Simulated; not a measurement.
The system is CuO.

```
Cu O
1.0
     1.99097   -2.15355    0.00000
     1.99097    2.15355    0.00000
     0.00000    0.00000    5.15593
Cu O
2 2
Direct
  0.50000 0.00000 0.00000
  0.00000 0.50000 0.50000
  0.50000 0.50000 0.25000
  0.50000 0.50000 0.75000
```

Measurements of this composition are mostly on another form, of space group No. 15.

```yaml
Program: an electronic-structure code
Task: relaxation of cell and atoms
Functional: PBEsol
Potentials_or_basis: built-in PAW
Cutoff: "420 eV (not typed: the program's choice for these potentials)"
k_mesh: 9 × 9 × 5
Occupations: fermi-dirac, width 0.05 eV
Spin: no spin polarisation
Hubbard_terms: Cu d U = 1 eV
```

At the start: volume 11.05 Å³/atom.

Q: Where does the relaxation end?

A: It ends after 10 steps and the volume is 10.69 Å³/atom (-3.2 %); space group P4_2/mmc (No. 131, to 0.05 Å).

The path:
```tsv
step	energy change (eV)	largest force (eV/Å)	volume (Å³)
1	0.0000	0.0000	44.21
2	-0.0236	0.0000	43.49
3	-0.0353	0.0000	42.70
4	-0.0361	0.0000	42.82
5	-0.0362	0.0000	42.81
6	-0.0321	0.0000	42.81
7	-0.0326	0.0000	42.78
8	-0.0325	0.0000	42.78
9	-0.0326	0.0000	42.78
10	-0.0327	0.0000	42.78
```

Final structure:
```xyz
4
Lattice="2.0444 -2.0537 0.0000 2.0444 2.0537 0.0000 0.0000 0.0000 5.0943" Properties=species:S:1:pos:R:3 pbc="T T T"
Cu    1.0222   -1.0269    0.0000
Cu    1.0222    1.0269    2.5472
O     2.0444    0.0000    1.2736
O     2.0444    0.0000    3.8207
```

Caveat: the plane-wave basis is chosen anew once the cell has moved, so the energies of steps on either side of that aren't comparable; the pressure holds a Pulay correction of +0.7 GPa for the finite cutoff; the run has no spin polarisation; U without spin polarisation on a metal has little footing; the PAW data sets come from PBE, with cores solved anew for the run's functional, which leaves a small shift of forces and pressure.

The PBEsol+U cell relaxation behind this (4 atoms in its input) took 2.2 min on 2 threads of Intel Xeon at 2.5 GHz (Skylake/Cascade Lake), with a peak memory of 0.46 GiB. The command was `dft run input.yaml --threads 2 --pin off --max-ram 5632MiB --backend cpu --events-out ev --progress --plain --runs-dir out`. The host was shared with other jobs. The program was a development build.
